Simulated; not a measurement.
**Structures of V₃Ge: which is lowest?**

Plane-wave DFT with scalar-relativistic PAW potentials, cutoff 420 eV, Γ-centred meshes chosen by cell and gap, Gaussian smearing with energies taken to zero width. Every cell was relaxed (cell and atoms) in a run of its own, within the symmetry of its start. Functional: PBE.

Relaxed structures (starts from databases or built by putting these elements on another compound's sites):
A. Pm-3m, 4 atoms in the computed cell, a = 3.792 Å; sites (symmetry × multiplicity) V 4/mm.m × 3, Ge m-3m × 1; start: built
B. Pm-3n, 8 atoms in the computed cell, a = 4.763 Å; sites (symmetry × multiplicity) V -4m.2 × 6, Ge m-3. × 2; start: database

Q: Rank them by energy. Could pressure change the order?

A:
```csv
structure,group,E − E(lowest) (meV/atom),V (Å³/atom),gap on mesh (eV)
B,Pm-3n,0.0,13.50,0.00
A,Pm-3m,123,13.63,0.00
```

B is lowest, 123 meV/atom under A. The lowest is also the densest of these, so pressure wouldn't bring one of the others in at first order. Other structures may lie lower than all of these, and vibrations aren't counted.

Timing: of two timed runs behind this (PBE cell relaxation; inputs of 4 to 8 atoms), the shorter took 18 s of wall time and the longer 32 s, on one thread of Intel Xeon 6975P-C (Granite Rapids). The hosts were shared, so the times are rough. The program was a development build.
